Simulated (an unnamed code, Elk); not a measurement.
# Along the shortest KCl bond

```yaml
crystal:
  lattice:
    - [0.00000, 3.15610, 3.15610]
    - [3.15610, 0.00000, 3.15610]
    - [3.15610, 3.15610, 0.00000]
  atoms:
    - { symbol: K, position: [0.00000, 0.00000, 0.00000] }
    - { symbol: Cl, position: [0.50000, 0.50000, 0.50000] }
```

Atom numbers follow the list: K1, Cl2.

The cell is a measured one (Crystallography Open Database entry 9003114); the temperature and pressure of the measurement aren't taken into account, and nothing was relaxed.

Theory: DFT, PBE, all-electron APW+lo, Dirac cores, scalar-relativistic bands (Elk 11.2.3 with local patches).

Sampling and basis: a Γ-centred 7×7×7 k mesh, Fermi–Dirac smearing of 0.0272 eV, R·Kmax = 8 on the mean sphere radius, lmax = 10, no spin polarisation; local orbitals for empty d or f shells were added to the species files; the unnamed code's LAPW agrees with Elk's plain run of this crystal within 0.15 eV in the gap (where the two part, Elk's levels and gaps are left out).

The line runs from the nucleus of K1 to its nearest neighbour, Cl2 or a periodic image of it, 3.156 Å away.

Sphere radii: K 2.40, Cl 2.20 bohr.

The ELF can kink where the line crosses a sphere's surface.

Rows next to the minimum are withheld:

| x (Å) | density (e/Å³) | ELF |
| --- | --- | --- |
| 0.107 | 264 | 0.58 |
| 0.321 | 9.14 | 0.14 |
| 0.535 | 3.5 | 0.76 |
| 0.749 | 1.52 | 0.87 |
| 0.963 | 0.517 | 0.74 |
| 2.033 | 0.358 | 0.81 |
| 2.247 | 0.771 | 0.86 |
| 2.461 | 1.48 | 0.81 |
| 2.675 | 2.4 | 0.13 |
| 2.889 | 25 | 0.77 |

(1) Where is the density lowest on the line, and how low?

Results:

(1) 0.081 e/Å³, about 1.50 Å from K1, where the ELF is 0.04.

Wall time of the runs with 2 atoms in the input: unnamed code, 11 s on one thread of Intel Xeon Platinum 8488C (Sapphire Rapids). The hosts were shared with other jobs. The unnamed code was a development build.
